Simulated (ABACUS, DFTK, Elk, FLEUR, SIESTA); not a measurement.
## Equation of state of NaCl under PBEsol

The structure is cubic, space group Fm-3m (No. 225). Conventional cell: a = 5.588 Å, b = 5.588 Å, c = 5.588 Å, α = 90.00°, β = 90.00°, γ = 90.00°. Around Cl (site symmetry m-3m) lie 6 Na at 2.79 Å. Na (site symmetry m-3m) has 6 Cl at 2.79 Å as nearest neighbours.

The cell is a database's computed one, not the measured one.

The cell was scaled at fixed shape and fractions and run with SIESTA, files PseudoDojo sr-pbesol-0.4.1-standard, DZP (energy shift 0.003 Ry; two zetas on semicore shells); PBEsol, k mesh 8 × 8 × 8 on the cell of 2 atoms, fermi-dirac occupations of 0.05 eV, no spin polarisation, no spin-orbit coupling. Energies are those that the program minimises, any entropy of the smearing included.

```tsv
V (Å³/atom)	energy over the lowest row (meV/atom)
20.5039	10.575
20.9402	5.443
21.3764	1.981
21.8127	?
22.2489	0.000
22.6852	1.158
23.1214	3.521
```

Q: Fit the third-order Birch-Murnaghan form, give V0, B0 and B′, and predict the energy left open.

A: With y = (V0/V)^(2/3), E = E0 + (9 V0 B0/16) [(y - 1)³ B′ + (y - 1)² (6 - 4y)]. Least squares through the rows shown give V0 = 22.1058 Å³/atom, E0 = -0.069 meV, B0 = 26.40 GPa (1 eV/Å³ = 160.218 GPa) and B′ = 3.35, with a largest miss of 0.037 meV. At V = 21.8127 the form with these constants gives 0.257 meV; the run gave 0.227 meV an atom. Other set-ups at this level, from all their volumes (Å³/atom, GPa): ABACUS, PseudoDojo NC SR 0.4.1 PBEsol standard, plane waves: V0 21.999, B0 25.84; DFTK, PseudoDojo SR PBEsol 0.4.1 standard (PBEsol): V0 21.995, B0 25.77; Elk, all-electron APW+lo, large basis: V0 21.977, B0 25.86; FLEUR, all-electron, FLAPW: V0 21.982, B0 25.81.

Wall-clock times with 2 atoms in the input: PBEsol equation of state in SIESTA, 3.1 min on one thread. Each time covers all that its run computed. The hosts were shared, so the times are rough.
